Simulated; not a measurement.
## MoS2 with fluorine replacing S — gradients around a point defect

Defect: fluorine replacing S, cell charge +1, 54 atoms; a supercell of MoS2 (space group P6_3/mmc) built from a COD entry, with the ions relaxed around the defect (PBE).

Space group P3m1 (No. 156); a = 9.4200, c = 12.5300 Å, γ = 120.00°.

```
site  Wyckoff  site symmetry       x       y       z
 Mo1       1a            3m.  0.0000  0.0000  0.2496
 Mo2       6e              1  0.0000  0.3333  0.2499
 Mo6       1b            3m.  0.3333  0.6667  0.2501
 Mo8       1c            3m.  0.6667  0.3333  0.2499
Mo10       3d            .m.  0.1108  0.8892  0.7505
Mo12       3d            .m.  0.1112  0.5556  0.7473
Mo14       3d            .m.  0.4421  0.2211  0.7498
   F       1a            3m.  0.0000  0.0000  0.6494
 S20       6e              1  0.0001  0.3303  0.6236
 S24       1b            3m.  0.3333  0.6667  0.6215
 S26       1c            3m.  0.6667  0.3333  0.6249
 S28       3d            .m.  0.1112  0.8888  0.1243
 S30       3d            .m.  0.1112  0.5556  0.1245
 S32       3d            .m.  0.4444  0.2222  0.1244
 S37       1a            3m.  0.0000  0.0000  0.8760
 S38       6e              1  0.0031  0.3349  0.8748
 S42       1b            3m.  0.3333  0.6667  0.8731
 S44       1c            3m.  0.6667  0.3333  0.8748
 S46       3d            .m.  0.1109  0.8891  0.3753
 S48       3d            .m.  0.1110  0.5555  0.3755
 S50       3d            .m.  0.4444  0.2222  0.3754
```

One atom of each set is listed.

Method: Kohn–Sham DFT, PBE, plane waves and PAW (field gradients read without the response of the frozen cores, which leaves them typically 4 to 6 % off), scalar-relativistic, 420 eV cutoff, Γ-centred 3×3×2 k-points, Fermi–Dirac smearing 0.01 eV, cell charge +1.

C_Q = eQV_zz/h, which is 24.18 MHz for Q = 1 b and V_zz = 10²¹ V/m²; η = (V_xx − V_yy)/V_zz.

Moments used: Q(95Mo) = -22.00 mb; Q(33S) = -69.40 mb. A dash for C_Q marks nuclei without such a moment.

Q: What gradients do the nuclei at and around the defect feel?

A: The run is not spin-polarised.

| site | atoms alike | distance (Å) | V_zz (10²¹ V/m²) | η | C_Q (MHz) |
| --- | --- | --- | --- | --- | --- |
| F | 1 | 0.00 | -3.48 | 0.00 | – |
| Mo10 | 3 | 2.21 | 10.46 | 0.97 | -5.57 |
| S37 | 1 | 2.84 | -5.70 | 0.00 | 9.57 |
| S20 | 6 | 3.13 | -4.63 | 0.33 | 7.77 |
| Mo14 | 3 | 3.82 | -7.69 | 0.03 | 4.09 |
| S46 | 3 | 3.88 | -5.12 | 0.01 | 8.59 |
| S38 | 6 | 4.22 | -5.83 | 0.35 | 9.78 |
| Mo12 | 3 | 4.95 | -7.07 | 0.21 | 3.76 |
| S50 | 3 | 4.99 | -4.92 | 0.01 | 8.26 |
| Mo1 | 1 | 5.01 | -7.20 | 0.00 | 3.83 |
| S26 | 1 | 5.45 | -5.59 | 0.00 | 9.38 |
| S24 | 1 | 5.45 | -5.09 | 0.00 | 8.55 |
| Mo8 | 1 | 7.39 | -7.08 | 0.00 | 3.77 |
| S30 | 3 | 7.65 | -5.03 | 0.00 | 8.44 |

The nearest sites are listed, then the nearest (where missing) and the farthest of each element: 14 of 21 sites, with |V_zz| up to 7.14 on the others.

In the pure host the sites of Mo and S aren't cubic and carry a gradient already, which isn't given here, so their values aren't the defect's effect alone.

The impurity has 3 Mo at 2.21 Å.

The defect repeats with the cell of 54 atoms, so it feels its images. Mo12, S26, S24, Mo8 and S30 lie about as near to a second image as to the first, so V_zz and η there (zeros too) aren't those beside a lone defect. The relaxation keeps the site symmetry 3m of the start, so the impurity can move only along its axis; a start off the site could end lower. A uniform background compensates the cell's charge. Without spin–orbit coupling (the program notes it for Mo) the gradients can shift by some per cent, and by up to a factor of two as the program warns. Where η is near 1 the sign of V_zz means little.

Time and hardware: the run behind this (54 atoms in its input) took 98 s (wall time) on 4 threads of AMD EPYC 9R45 (Zen 5), with a peak memory of 6 GiB. The command was `dft run input.yaml --threads 4 --pin off --max-ram 8192MiB --backend cpu --events-out ev --progress --plain --runs-dir out`. The machine was shared, and the program was a development build.
